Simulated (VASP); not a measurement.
Set up this calculation in VASP 6.6.1, as the native input.

```yaml
Task: single point
Functional: PBE
Potentials_or_basis: VASP PAW PBE potentials, release 64 (Be, S)
Cutoff: 520 eV
k_mesh: 6 × 6 × 6
Occupations: gaussian, width 0.01 eV
Spin: no spin polarisation
Dipole_correction: no
Further_INCAR_settings: ALGO = Normal; EDIFF = 1e-07; NBANDS = 11
```

The structure of BeS lies in POSCAR:

```
BeS
1.0
   -0.0036014933      2.4357515416      2.4429465640
    2.4357515416     -0.0036014933      2.4429465640
    2.4249947218      2.4249947218      0.0071553264
Be S
1 1
Direct
   -0.0004121176     -0.0004121176      0.0008255744
    0.2504121176      0.2504121176      0.2491744256
```

The input as run:

INCAR

```
SYSTEM = BeS
PREC = Accurate
ENCUT = 520
EDIFF = 1E-7
ISMEAR = 0
SIGMA = 0.01
LREAL = .False.
LASPH = .True.
NELM = 100
ALGO = Normal
ISIF = 2
LWAVE = .False.
LCHARG = .False.
GGA = PE
NBANDS = 11
```

KPOINTS

```
Automatic mesh
0
Gamma
  6 6 6
  0 0 0
```

Potentials or basis: VASP PAW PBE potentials, release 64 (Be, S).

Command:

```console
$ cat potpaw_PBE.64/Be/POTCAR potpaw_PBE.64/S/POTCAR > POTCAR
$ mpirun -np 1 vasp_std > vasp.out
```

Results of the run:

The pressure is 0.5 GPa. The largest force is 0.010 eV/Å and the band gap on the k mesh is 3.09 eV, indirect (least direct gap 5.60 eV).

Wall time 23 s on 1 thread of Intel(R) Xeon(R) Platinum 8488C (Sapphire Rapids) (shared host), peak memory 0.15 GiB.
